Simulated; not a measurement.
In2Au:

```
Au In
1.0
     0.00000    3.25100    3.25100
     3.25100    0.00000    3.25100
     3.25100    3.25100    0.00000
Au In
1 2
Direct
  0.00000 0.00000 0.00000
  0.75000 0.75000 0.75000
  0.25000 0.25000 0.25000
```

Base run:

* Program: an electronic-structure code
* Functional: LDA
* Potentials or basis: built-in PAW
* Cutoff: 420 eV (not typed: the program's choice for these potentials)
* k mesh: 5 × 5 × 5
* Occupations: fermi-dirac, width 0.05 eV
* Spin: spin-orbit coupling, no magnetisation

Its results: band gap on the k mesh none (metal or under the smearing width); pressure -1.5 GPa.

Problem. The run is repeated on the same cell with these changes: functional from LDA to PBEsol. What comes out?

Solution. Band gap on the k mesh none (metal or under the smearing width); pressure 0.6 GPa.

PBEsol binds less tightly than LDA, so the same cell stands under more pressure.

Caveats: the PAW data sets come from PBE, with cores solved anew for the run's functional, which leaves a small shift of forces and pressure.

Time and hardware: two timed runs behind this (inputs of 3 atoms) needed 31 s of wall time each, on 2 threads of Intel Xeon 6975P-C (Granite Rapids). The hosts were shared, and the program was a development build.
